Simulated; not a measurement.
A 2-atom cell of CsCl (Fm-3m) from a materials database, relaxed with r2SCAN: space group Fm-3m (No. 225), cubic; conventional cell a = 7.004 Å, 42.95 Å³ an atom. Cs has 6 Cl at 3.50 Å; Cl has 6 Cs at 3.50 Å. One-shot G0W0@r2SCAN on a 4×4×4 mesh (contour deformation, no spin-orbit coupling), from an r2SCAN gap of 5.486 eV over the mesh points (the G0W0 gap is indirect on the mesh); the number N of bands summed and the screening cutoff rise together. No spin polarisation and no zero-point or thermal motion.

```csv
N,cutoff (eV),1000/N,G0W0 gap (eV)
264,120,3.788,7.666
644,220,1.553,7.824
```

Q: Lay a straight line in 1000/N through these rows.

A: The slope is -0.0707 eV per unit of 1000/N and the intercept 7.934 eV.

Q: Predict the gap at N = 1177 (300 eV).

A: 7.934 + (-0.0707) × 0.850 = 7.874 eV; the run gives 7.880 eV, +0.006 eV from the line.

Q: With that run's result added, what limit do the last two rows suggest?

A: Their slope is (7.880 − 7.824)/(0.850 − 1.553) = -0.0797, which meets 1/N = 0 at 7.95 eV, against 7.934 eV from the first line. The slope steepens, so 1/N isn't yet asymptotic and the true limit probably lies higher still; the k mesh isn't extrapolated.

Spin-orbit coupling is left out.

Cost: 3 timed runs behind this (inputs of 2 atoms) took 23 to 48 s of wall time each, on one NVIDIA H100 GPU, with 2 threads of AMD EPYC 7R13 (Zen 3). The hosts were shared with other jobs. The program was a development build.
